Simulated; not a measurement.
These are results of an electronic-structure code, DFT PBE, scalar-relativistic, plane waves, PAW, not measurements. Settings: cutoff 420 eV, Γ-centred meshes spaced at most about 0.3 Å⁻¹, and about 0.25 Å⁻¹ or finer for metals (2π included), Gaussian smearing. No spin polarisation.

Temperature and zero-point effects are left out.

Compare these two cells of Cr2B, each relaxed at this level.

1.

```
Cr B
1.0
     3.11562    0.00000    0.00000
     0.00000    3.11562    0.00000
     0.00000    0.00000    5.97690
Cr B
4 2
Direct
  0.00000 0.00000 0.00000
  0.50000 0.50000 0.00000
  0.00000 0.50000 0.35629
  0.50000 0.00000 0.64371
  0.00000 0.50000 0.72308
  0.50000 0.00000 0.27692
```

2.

```
Cr B
1.0
    -2.56733    2.56733    2.13748
     2.56733   -2.56733    2.13748
     2.56733    2.56733   -2.13748
Cr B
4 2
Direct
  0.66600 0.16600 0.83200
  0.16600 0.33400 0.50000
  0.33400 0.83400 0.16800
  0.83400 0.66600 0.50000
  0.25000 0.25000 0.00000
  0.75000 0.75000 0.00000
```

**Question.** Which would you expect to be lower, and how large is the difference?

**Answer.** Cell 2 is lower, by 231 meV/atom. Cell 1 has space group P4/nmm (No. 129), 9.7 Å³/atom and no gap on its mesh; cell 2 has space group I4/mcm (No. 140), 9.4 Å³/atom and no gap. Counting B atoms around Cr (those within 1.25 times the shortest such distance or 1.15 times the sum of covalent radii; a slash parts the counts of unlike sites), cell 1 has Cr 4/5 and cell 2 has Cr 4. In cell 1, Cr on a site of symmetry -4m2 is surrounded by 4 Cr at 2.20 Å, 4 B at 2.27 Å and 4 Cr at 2.64 Å; Cr on a site of symmetry 4mm has 5 B at 2.19–2.25 Å and 8 Cr at 2.64–2.79 Å; B is surrounded by 9 Cr at 2.19–2.27 Å. In cell 2, Cr is surrounded by 4 B at 2.19 Å, 3 Cr at 2.41–2.46 Å and 8 Cr at 2.71–2.73 Å; B has 2 B at 2.14 Å and 8 Cr at 2.19 Å. Origin: cell 1, invented; cell 2, reached from a cell as deposited in COD. Checks on cell 2: imaginary modes at Γ (to 94i cm⁻¹).

A magnetic state wasn't ruled out in cells without spin, among them P4/nmm, I4/mcm. Cells relaxed within their symmetry can be saddle points.
